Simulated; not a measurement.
# BaF2: how the settings move a single-point run

Question: which choices in the input matter for BaF2?

Method: reference: DFT, PBE, all-electron PAW with datasets made for the crystal, scalar-relativistic.

## 1. The starting structure

It takes space group Fm-3m (No. 225, cubic). The conventional cell has a = 6.200 Å, b = 6.200 Å, c = 6.200 Å, α = 90.00°, β = 90.00°, γ = 90.00°. Ba (site symmetry m-3m) is surrounded by 8 F at 2.68 Å. Around F (site symmetry -43m) lie 4 Ba at 2.68 Å.

As a file:

```
CELL_PARAMETERS angstrom
0.00000 3.10005 3.10005
3.10005 0.00000 3.10005
3.10005 3.10005 0.00000
ATOMIC_POSITIONS crystal
Ba 0.00000 0.00000 0.00000
F 0.25000 0.25000 0.25000
F 0.75000 0.75000 0.75000
```

## 2. The reference run

The input, input.yaml:

```yaml
crystal:
  lattice:
    - [0.0, 3.10005, 3.10005]
    - [3.10005, 0.0, 3.10005]
    - [3.10005, 3.10005, 0.0]
  atoms:
    - { symbol: Ba, position: [0.0, 0.0, 0.0] }
    - { symbol: F, position: [0.25, 0.25, 0.25] }
    - { symbol: F, position: [0.75, 0.75, 0.75] }
kpoints:
  mp_grid: { grid: [8, 8, 8] }
  band_path:
    path:
      - [0.0, 0.0, 0.0]
      - [0.5, 0.0, 0.5]
      - [0.625, 0.25, 0.625]
      - [0.375, 0.375, 0.75]
      - [0.0, 0.0, 0.0]
      - [0.5, 0.5, 0.5]
      - [0.5, 0.25, 0.75]
      - [0.5, 0.0, 0.5]
    npoints: 8
scf:
  occupations: { method: fermi_dirac, width: 0.01 }
hamiltonian:
  xc: pbe
  pseudopotentials: { kind: all_electron, datasets: crystal }
output:
  forces: true
  stress: true
  eigenvalues: true
  efg: { contact_densities: true }
```

On the command line:

```sh
$ dft run input.yaml --threads 1 --pin off --max-ram 3072MiB --backend cpu --events-out ev --progress --plain --runs-dir out
```

## 3. Variant: xc_grid 4

Edit input.yaml of step 2 so:

```diff
@@ -32 +32,3 @@
   efg: { contact_densities: true }
+basis:
+  xc_grid: 4
```

## 4. Variant: n_extra_bands 1

Edit input.yaml of step 2 so:

```diff
@@ -24,2 +24,3 @@
   occupations: { method: fermi_dirac, width: 0.01 }
+  n_extra_bands: 1
 hamiltonian:
```

**Question.** What will these runs give? Wanted: for each run, ending; energy change; pressure; gap; force.

The runs gave:

| run | ending | energy change | pressure (GPa) | gap (eV) | force (eV/Å) | cycles | time |
| --- | --- | --- | --- | --- | --- | --- | --- |
| reference | converged | 0 | 1.3 | 6.83 | 0.00 | 7 | 8.3 s |
| 1: xc_grid 4 | converged | 0.0 meV/atom | 1.3 | 6.82 | 0.00 | 7 | 8.7 s |
| 2: n_extra_bands 1 | converged | 0.0 meV/atom | 1.3 | 6.83 | 0.00 | 7 | 7.6 s |

Residual by cycle in the longest SCF loop of each run; runs are numbered as in the table. The quantity is the density residual dr2, in eV.

| cycle | reference | run 1 | run 2 |
| --- | --- | --- | --- |
| 1 | 5.17 | 5.17 | 5.36 |
| 2 | 0.823 | 0.823 | 0.95 |
| 3 | 0.141 | 0.141 | 0.137 |
| 4 | 0.00203 | 0.00203 | 0.00116 |
| 5 | 1.2e-4 | 1.2e-4 | 1.0e-4 |
| 6 | 2.5e-7 | 2.5e-7 | 1.8e-6 |
| 7 | 4.8e-8 | 8.2e-8 | 4.0e-8 |

What this shows: Of the converged runs whose energies compare with the reference's, none moves it noticeably. The gap spans 6.82 to 6.83 eV over the reference and the converged variants. The gap of the reference lacks spin-orbit coupling, though the cell holds Ba.

These are semilocal Kohn-Sham gaps, which aren't the measured quantity. Such gaps usually fall short of the measured ones.

**Sources of the measured values.**

EXAFS at the Ba L₃ edge on powdered undoped crystal at 300 K gives Ba–F 2.685 Å, Ba–Ba 4.384 Å and third-shell Ba–F 5.141 Å, each ± 0.014 Å and identical to the crystallographic distance tabulated beside it [1]. Thermal expansion and zero-point motion lengthen these distances by roughly 0.4% over a static lattice, or about 0.01 Å in the first shell and 0.02 Å in the third.

In the crossluminescence excitation spectrum of a cleaved single crystal at 300 K, transitions from the Ba 5p core band to the conduction band set in at 18.1 eV [1]. This is not the fundamental gap, which opens from the F 2p states. Spin-orbit splitting raises the upper 5p level, lowering the onset by roughly 0.7 eV relative to a calculation without it; electron–hole attraction lowers it further.

Far-infrared spectra of films on a (111) BaF₂ substrate show the substrate phonon at 186 cm⁻¹ [2], where the transverse optical mode is usually found.

Ellipsometry of an evaporated film about 660 Å thick on chromium gives a best-fit index of 1.456 ± 0.002 at the mercury green line [3], lower than the index of the bulk crystal by roughly 0.02.

Sources

[1] "Effect of local environment on crossluminescence kinetics in SrF2:Ba and CaF2:Ba solid solutions" (2015, arXiv:1506.02325)
[2] "Interband absorption edge in topological insulators Bi$_2$(Te$_{1-x}$Se$_x$)$_3$" (2017, arXiv:1711.08177)
[3] "Treasure of the Past VII: Measurement of the Thickness and Refractive Index of Very Thin Films and the Optical Properties of Surfaces by Ellipsometry" (2001, doi:10.6028/jres.106.025)

Run times: 3 timed runs behind this (inputs of 3 atoms) needed 7.6 to 8.7 s of wall time each, on one thread (processor not recorded). The program was a development build.
